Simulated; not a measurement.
Li4HN (from a published structure, hydrogen sites as listed) was relaxed with 4 functionals, cell and atoms free, the symmetry of the start kept (meshes: PBE 6×6×6, r2SCAN 6×6×6, PBEsol 6×6×6, LDA 6×6×6). Computed at 0 K without zero-point motion; spin polarisation is off.

The PBE result:
```
CELL_PARAMETERS angstrom
-2.42388 2.42388 4.94202
2.42388 -2.42388 4.94202
2.42388 2.42388 -4.94202
ATOMIC_POSITIONS crystal
Li 0.70320 0.59858 0.48377
Li 0.34858 0.36481 0.39538
Li 0.11481 0.21943 0.51623
Li 0.96943 0.95320 0.60462
Li 0.04680 0.65142 0.01623
Li 0.40142 0.88519 0.10462
Li 0.63519 0.03057 0.98377
Li 0.78057 0.29680 0.89538
H 0.25000 0.75000 0.50000
H 0.50000 0.50000 0.00000
N 0.75000 0.25000 0.50000
N 0.00000 0.00000 0.00000
```

The symmetry is I4_1/a (No. 88, tetragonal); conventional cell a = 4.848 Å, c = 9.884 Å, 9.68 Å³ an atom. Li is surrounded by 1 H at 1.92 Å and 2 N at 2.02–2.08 Å; H is surrounded by 4 Li at 1.92 Å; N is surrounded by 8 Li at 2.02–2.08 Å.

Q: Order the functionals by the relaxed volume, smallest first.
A. PBE
B. PBEsol
C. LDA
D. r2SCAN

A: C (8.97 Å³/atom), B (9.47 Å³/atom), D (9.56 Å³/atom), A (9.68 Å³/atom).

Q: How does the cell change with PBEsol?

A: a = 4.812 Å, c = 9.815 Å; the volume differs by -2.2 % from PBE's. Around Li lie 1 H at 1.91 Å and 2 N at 2.00–2.06 Å; around H lie 4 Li at 1.91 Å; around N lie 8 Li at 2.00–2.06 Å.

Q: How does the cell change with r2SCAN?

A: a = 4.832 Å, c = 9.832 Å; the volume differs by -1.2 % from PBE's. Li is surrounded by 1 H at 1.93 Å and 2 N at 2.01–2.06 Å; H is surrounded by 4 Li at 1.93 Å; N is surrounded by 8 Li at 2.01–2.06 Å.

Q: Held at the r2SCAN cell, what mean stress does LDA find, and does its sign point to its own minimum?

A: Yes. LDA -3.10 GPa, and its relaxed volume is -6.2 % from r2SCAN's. Compression counts positive, so a positive stress asks for a larger cell.

Wall-clock times with 12 atoms in the input: LDA single point, 6.1 s; PBE band structure, 9.2 s; LDA relaxation, 14 s; PBEsol relaxation, 14 s; PBE relaxation, 15 s; r2SCAN relaxation, 21 s. They ran on 4 threads of Intel Xeon Platinum 8259CL (Skylake/Cascade Lake). Launch command: `dft run input.yaml --threads 4 --pin off --max-ram 7372MiB --backend cpu --events-out ev --progress --plain --runs-dir out`. This isn't a like-for-like benchmark. The hosts were shared, so the times are rough. The program was a development build.
